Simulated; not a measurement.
# YbSb2 (Cmcm): equation of state

An exercise on one series of results from a longer session: the logs are not shown, and one member is left open.

Method: DFT PBE, scalar-relativistic, plane waves, PAW.

## Starting point

Symmetry: Cmcm, No. 63, orthorhombic system. Conventional cell: a = 4.514 Å, b = 16.562 Å, c = 4.363 Å, α = 90.00°, β = 90.00°, γ = 90.00°. Yb (site symmetry m2m) is surrounded by 10 Sb at 3.20 to 3.57 Å. Sb (site symmetry m2m) is surrounded by 2 Sb at 3.05 Å and 4 Yb at 3.20 Å. Sb (site symmetry m2m) is surrounded by 4 Sb at 3.14 Å and 4 Yb at 3.28 to 3.31 Å.

Coordinates:

```cif
data_structure
_symmetry_space_group_name_H-M 'Cmcm'
_symmetry_Int_Tables_number 63
_cell_length_a 4.5139
_cell_length_b 16.5621
_cell_length_c 4.3627
_cell_angle_alpha 90.000
_cell_angle_beta 90.000
_cell_angle_gamma 90.000
_cell_volume 326.15
loop_
_atom_site_label
_atom_site_type_symbol
_atom_site_symmetry_multiplicity
_atom_site_Wyckoff_symbol
_atom_site_fract_x
_atom_site_fract_y
_atom_site_fract_z
_atom_site_occupancy
Yb1 Yb 4 c 0.00000 0.10290 0.25000 1
Sb1 Sb 4 c 0.00000 0.43553 0.25000 1
Sb2 Sb 4 c 0.50000 0.24683 0.25000 1
```

An earlier run at PBE left this cell at 27.179 Å³/atom and 0.01 GPa (10×10×10 mesh).

Volume factors to run: 0.980, 1.020, 0.960, 1.040.

Set-up of the first run:

input.yaml

```yaml
crystal:
  lattice:
    - [2.2418013693, -8.2254644279, 0.0]
    - [2.2418013693, 8.2254644279, 0.0]
    - [0.0, 0.0, 4.333370741]
  atoms:
    - { symbol: Yb, position: [0.8970996808, 0.1029003192, 0.75] }
    - { symbol: Yb, position: [0.1029003192, 0.8970996808, 0.25] }
    - { symbol: Sb, position: [0.5644716883, 0.4355283117, 0.75] }
    - { symbol: Sb, position: [0.4355283117, 0.5644716883, 0.25] }
    - { symbol: Sb, position: [0.2531701591, 0.7468298409, 0.75] }
    - { symbol: Sb, position: [0.7468298409, 0.2531701591, 0.25] }
basis:
  ecutwfc: 420
  ecutrho_ratio: 4
kpoints:
  mp_grid: { grid: [10, 10, 10] }
hamiltonian:
  xc: pbe
scf:
  occupations: { method: gaussian, width: 0.05 }
output:
  forces: true
  stress: true
  eigenvalues: true
relax:
  f_tol: 0.01
  max_steps: 40
  cell: { stress_tol: 0.1, fix: [volume] }
```

Launch:

```console
$ dft run input.yaml --threads 8 --pin off --max-ram 22528MiB --backend cpu --events-out ev --progress --plain --runs-dir out
```

Steps of the session up to this table: At 0.980 of the relaxed volume; At 1.020 of the relaxed volume; Volume × 0.960; Volume × 1.040.

One table of the session follows, with a row left open; its other results are not shown here.

It belongs to the step «The fit». 

```
volume (Å³/atom)  energy (meV/atom)  pressure (GPa)
          26.092               6.93            2.12
          26.636               1.67            1.01
          27.179               0.00            0.01
          27.723                  ?               ?
          28.266               5.80           -1.64
```

**Question.** Estimate the row for volume (Å³/atom) = 27.723.

Worked estimate for «energy (meV/atom)». A straight line through the neighbours (27.179, 0.00) and (28.266, 5.80) gives 0.00 + (5.80 − 0.00) × (27.723 − 27.179) / (28.266 − 27.179) = 2.90; a parabola fitted to 3 rows on both sides gives 1.38.

**Answer.** energy (meV/atom): 1.51; pressure (GPa): -0.87. In «energy (meV/atom)» the line misses by +1.39 and the parabola by -0.13.

Wall time of the runs with 6 atoms in the input, where recorded: PBE fixed-volume relaxation (4 runs), 78 to 85 s each; PBE single point, 98 s. They ran on 8 threads of Arm Neoverse V1. Each time covers all that its run computed. The hosts were shared, and the program was a development build.
